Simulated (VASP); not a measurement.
# CaS: how does this run end? (RPA pressure from two volumes)

CaS, Fm-3m (no. 225), 2 atoms in the cell. PBE, RPA total energies; PAW potentials Ca_sv_GW, S_GW (PBE set).

INCAR.step1:
```
ALGO = Normal
EDIFF = 1E-8
ENCUT = 350
GGA = PE
ISMEAR = 0
KPAR = 4
LASPH = T
LCHARG = F
LREAL = F
LWAVE = T
PREC = Accurate
SIGMA = 0.05
```

INCAR.step2:
```
AEXX = 1.0
AGGAC = 0.0
ALDAC = 0.0
ALGO = Eigenval
EDIFF = 1E-8
ENCUT = 350
GGA = PE
HFRCUT = -1
ISMEAR = 0
KPAR = 4
LASPH = T
LCHARG = F
LHFCALC = T
LREAL = F
LWAVE = F
NELM = 1
PREC = Accurate
PRECFOCK = Fast
SIGMA = 0.05
```

INCAR.step3:
```
ALGO = ACFDT
EDIFF = 1E-8
ENCUT = 350
ENCUTGW = 30
ESF_SPLINES = T
GGA = PE
ISMEAR = 0
LASPH = T
LCHARG = F
LREAL = F
LWAVE = F
NOMEGA = 12
PREC = Accurate
PRECFOCK = Fast
SIGMA = 0.05
```

KPOINTS.step1:
```
Automatic mesh
0
Gamma
  6 6 6
  0 0 0
```

KPOINTS.step3:
```
Automatic mesh
0
Gamma
  2 2 2
  0 0 0
```

POSCAR.step1:
```
CaS
1.0
    0.0000000000      2.8142808648      2.8142808648
    2.8142808648      0.0000000000      2.8142808648
    2.8142808648      2.8142808648      0.0000000000
Ca S
1 1
Direct
    0.0000000000      0.0000000000      0.0000000000
    0.5000000000      0.5000000000      0.5000000000
```

POSCAR.step4:
```
CaS
1.0
    0.0000000000      2.8711503456      2.8711503456
    2.8711503456      0.0000000000      2.8711503456
    2.8711503456      2.8711503456      0.0000000000
Ca S
1 1
Direct
    0.0000000000      0.0000000000      0.0000000000
    0.5000000000      0.5000000000      0.5000000000
```

Commands (each step's output is kept before the next begins):
```
cat potpaw_PBE.64/Ca_sv_GW/POTCAR potpaw_PBE.64/S_GW/POTCAR > POTCAR
cp INCAR.step1 INCAR
cp KPOINTS.step1 KPOINTS
cp POSCAR.step1 POSCAR
mpirun -np 4 vasp_std > vasp.out
cp INCAR.step2 INCAR
mpirun -np 4 vasp_std > vasp.out
rm WAVECAR CHG
cp INCAR.step3 INCAR
cp KPOINTS.step3 KPOINTS
mpirun -np 4 vasp_std > vasp.out
rm WAVECAR CHG
cp INCAR.step1 INCAR
cp KPOINTS.step1 KPOINTS
cp POSCAR.step4 POSCAR
mpirun -np 4 vasp_std > vasp.out
cp INCAR.step2 INCAR
mpirun -np 4 vasp_std > vasp.out
rm WAVECAR CHG
cp INCAR.step3 INCAR
cp KPOINTS.step3 KPOINTS
mpirun -np 4 vasp_std > vasp.out
```

## Answer

The run ends normally, but its results are wrong: RPA pressure 5.49 in place of 0.75 GPa.

Cause: response cutoff far too low.

Changes that mend it:
```
(steps 3 and 6)
- ENCUTGW = 30
```

The working inputs serve as the yardstick here. Their own meshes and cutoffs needn't be converged.

Run times: 3 timed runs behind this (inputs of 2 atoms) took 61 s to 1.7 h of wall time each, on 4 MPI ranks of AMD EPYC 9R45 (Zen 5). Among them: PBE relaxation, 1.7 h. The hosts were shared with other jobs, which can slow a run.
